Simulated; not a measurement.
# BaBiAu: what changed settings do

All trials start from this input:

```yaml
crystal:
  lattice:
    - [4.8859999468, 0.0, 0.0]
    - [-2.4429999734, 4.2314000768, 0.0]
    - [0.0, 0.0, 9.241]
  atoms:
    - { symbol: Ba, position: [0.3333333333, 0.6666666667, 0.25] }
    - { symbol: Ba, position: [0.6666666667, 0.3333333333, 0.75] }
    - { symbol: Bi, position: [0.3333333333, 0.6666666667, 0.75] }
    - { symbol: Bi, position: [0.6666666667, 0.3333333333, 0.25] }
    - { symbol: Au, position: [0.0, 0.0, 0.0] }
    - { symbol: Au, position: [0.0, 0.0, 0.5] }
basis:
  ecutwfc: 420
kpoints:
  mp_grid: { grid: [3, 3, 2] }
hamiltonian:
  xc: pbe
scf:
  occupations: { method: gaussian, width: 0.1 }
output:
  forces: true
  stress: true
  eigenvalues: true
```

Command:

```bash
dft run input.yaml --threads 1 --pin off --max-ram 1331MiB --backend cpu --events-out ev --progress --plain --runs-dir out
```

The run converges in 7 SCF iterations on 6 irreducible k-points: pressure 12.51 GPa, no gap.

The inputs are trials, many of them unsound on purpose. Their numbers show the effect of the settings and aren't properties of the material. Each trial's input is given as a difference from the reference's; energies are extrapolated to zero smearing where there is one, and pressure is positive in compression.

Trial 1:

```diff
 scf:
-  occupations: { method: gaussian, width: 0.1 }
+  occupations: { method: fixed }
+  max_iter: 82
```

What happens?

The run converges in 8 SCF iterations on 6 irreducible k-points: energy 25.2 meV per atom above the reference, pressure 12.87 GPa, no gap. It warns that bands overlap at the filling; that the bands looked metallic on the way.

Trial 2:

```diff
 scf:
-  occupations: { method: gaussian, width: 0.1 }
+  occupations: { method: tetrahedron }
+  convergence: { dr2_threshold: "1e-10 eV" }
```

What happens?

The run converges in 11 SCF iterations on 6 irreducible k-points: energy 9.74 meV per atom below the reference, pressure 12.43 GPa, no gap. It warns that the printed bands weren't solved further after the SCF; that forces and stress under tetrahedra may miss the energy's slope.

Trial 3:

```diff
 basis:
-  ecutwfc: 420
+  ecutwfc: 190
 hamiltonian:
-  xc: pbe
+  xc: lda
 scf:
-  occupations: { method: gaussian, width: 0.1 }
+  occupations: { method: tetrahedron }
```

What does the program give?

The run converges in 9 SCF iterations on 6 irreducible k-points: pressure 7.05 GPa (unreliable at so low a cutoff), no gap. It warns that the printed bands weren't solved further after the SCF; that the cutoff lies under the recommended one, 420 eV for these potentials; that forces and stress under tetrahedra may miss the energy's slope.

Trial 4:

```diff
 basis:
-  ecutwfc: 420
+  ecutwfc: 30
 kpoints:
-  mp_grid: { grid: [3, 3, 2] }
+  mp_grid: { kspacing: 0.54 }
 scf:
-  occupations: { method: gaussian, width: 0.1 }
+  occupations: { method: tetrahedron_uncorrected }
+  max_iter: 51
```

What happens?

The run converges in 13 SCF iterations on 6 irreducible k-points: energy 691 eV per atom above the reference, pressure -1634 GPa (unreliable at so low a cutoff), no gap. It warns that the printed bands weren't solved further after the SCF; that the cutoff lies under the recommended one, 420 eV for these potentials.

Trial 5:

```diff
 basis:
-  ecutwfc: 420
+  ecutwfc: 81.0
 kpoints:
-  mp_grid: { grid: [3, 3, 2] }
+  mp_grid: { grid: [4, 1, 2] }
 scf:
-  occupations: { method: gaussian, width: 0.1 }
+  occupations: { method: fermi_dirac, width: "100 K" }
+  max_iter: 65
```

What happens?

The run converges in 12 SCF iterations on 6 irreducible k-points: energy 282 eV per atom above the reference, pressure -38.06 GPa (unreliable at so low a cutoff), largest force 3.769 eV/Å (unreliable too), no gap. It warns that the cutoff lies under the recommended one, 420 eV for these potentials; that the mesh lowers the symmetry.

Trial 6:

```diff
-basis:
-  ecutwfc: 420
+basis: {}
 kpoints:
-  mp_grid: { grid: [3, 3, 2] }
+  mp_grid: { kspacing: 0.77 }
 hamiltonian:
+  pseudopotentials: { kind: nc }
 output:
+  dos: {}
```

How does this run end?

The run converges in 12 SCF iterations on 2 irreducible k-points: at 1034 eV, the cutoff that these potentials take when none is typed, pressure 14.63 GPa, no gap.

Trial 7:

```diff
 hamiltonian:
-  xc: pbe
+  xc: lda
 scf:
-  occupations: { method: gaussian, width: 0.1 }
+  occupations: { method: tetrahedron_uncorrected }
```

How does this run end?

The run converges in 8 SCF iterations on 6 irreducible k-points: pressure 8.04 GPa, no gap. It warns that the printed bands weren't solved further after the SCF.

Trial 8:

```diff
 basis:
-  ecutwfc: 420
+  ecutwfc: 250
 scf:
-  occupations: { method: gaussian, width: 0.1 }
+  occupations: { method: fermi_dirac, width: 0.021 }
```

What happens?

The run converges in 7 SCF iterations on 6 irreducible k-points: energy 823 meV per atom above the reference, pressure 12.71 GPa (unreliable at so low a cutoff), no gap. It warns that the cutoff lies under the recommended one, 420 eV for these potentials.

Trial 9:

```diff
 basis:
-  ecutwfc: 420
+  ecutwfc: 460
 scf:
-  occupations: { method: gaussian, width: 0.1 }
+  occupations: { method: methfessel_paxton, width: 0.031 }
```

What happens?

The run converges in 7 SCF iterations on 6 irreducible k-points: energy 0.32 meV per atom above the reference, pressure 12.54 GPa, no gap.

Trial 10:

```diff
 scf:
-  occupations: { method: gaussian, width: 0.1 }
+  occupations: { method: fermi_dirac, width: "0.01 Ry" }
```

What happens?

The run converges in 8 SCF iterations on 6 irreducible k-points: energy 0.41 meV per atom above the reference, pressure 12.47 GPa, no gap.

Wall-clock times with 6 atoms in the input: LDA single point (2 runs), 5 to 9.8 s each; PBE single point (9 runs), 3.6 to 24 s each. They ran on one thread (processor not recorded). Each time covers all that its run computed. The program was a development build.
